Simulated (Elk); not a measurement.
## TbAg: Fourier components of the all-electron density

```yaml
crystal:
  lattice:
    - [3.62000, 0.00000, 0.00000]
    - [0.00000, 3.62000, 0.00000]
    - [0.00000, 0.00000, 3.62000]
  atoms:
    - { symbol: Tb, position: [0.50000, 0.50000, 0.50000] }
    - { symbol: Ag, position: [0.00000, 0.00000, 0.00000] }
```

Atoms are numbered in the order listed.

The cell comes from COD entry 1509553, which wasn't checked; take it as a given geometry.

Where the f shell is localised, expect the real compound to differ from this run without U.

Runs of this kind can end on a higher state of the open shell or of the magnetic order, so this needn't be the ground state of the method.

No spin–orbit coupling, which matters for the heavy atoms here.

Level of theory: Elk 11.2.3 with local patches, DFT, PBE, all-electron APW+lo, Dirac cores, scalar-relativistic bands.

Settings: a Γ-centred 8×8×8 k mesh, Fermi–Dirac smearing of 0.0272 eV, R·Kmax = 8 on the mean sphere radius, lmax = 10, spin-polarised from start moments Tb1 up, ending with a cell moment of 5.80 μB; no run of a second program bears this one out, and levels, gaps and moments can depend on Elk's basis and start.

|F| is in electrons for the cell listed above (2 atoms), for atoms at rest (no thermal factor, no anomalous dispersion); h k l refer to that cell's reciprocal vectors, one member of each set of equal d and |F|.

| h k l | count | d (Å) | sin θ/λ (1/Å) | F modulus (e) |
| --- | --- | --- | --- | --- |
| 1 0 0 | 6 | 3.6200 | 0.138 | 16.17 |
| 1 -1 0 | 12 | 2.5597 | 0.195 | 92.14 |
| 1 1 1 | 8 | 2.0900 | 0.239 | 15.52 |
| 0 0 2 | 6 | 1.8100 | 0.276 | 82.01 |
| 1 2 0 | 24 | 1.6189 | 0.309 | ? |
| 1 -2 1 | 24 | 1.4779 | 0.338 | 75.06 |
| 0 2 -2 | 12 | 1.2799 | 0.391 | 69.72 |
| 0 3 0 | 6 | 1.2067 | 0.414 | 13.09 |
| 1 -2 2 | 24 | 1.2067 | 0.414 | 13.15 |
| 3 1 0 | 24 | 1.1447 | 0.437 | 65.51 |
| 1 -3 1 | 24 | 1.0915 | 0.458 | 12.53 |
| 2 -2 -2 | 8 | 1.0450 | 0.478 | ? |
| 3 -2 0 | 24 | 1.0040 | 0.498 | ? |
| 3 -1 -2 | 48 | 0.9675 | 0.517 | 59.27 |
| 0 4 0 | 6 | 0.9050 | 0.552 | 56.82 |
| 2 -2 -3 | 24 | 0.8780 | 0.569 | 11.03 |
| 4 -1 0 | 24 | 0.8780 | 0.569 | 10.97 |
| 1 1 4 | 24 | 0.8532 | 0.586 | 54.70 |
| 3 0 3 | 12 | 0.8532 | 0.586 | 54.68 |
| 1 3 -3 | 24 | 0.8305 | 0.602 | 10.53 |

Task: Fill in the row 3 -2 0.

Result: |F| = 11.98 e.

Task: Fill in the row 2 -2 -2.

Result: |F| = 62.16 e.

Task: Fill in the row 1 2 0.

Result: |F| = 14.55 e.

Task: What is F(000)?

Result: The number of electrons in the cell, 112.

Cost: the Elk run behind this (2 atoms in its input) needed 4.5 min (wall time) on one thread (processor not recorded).
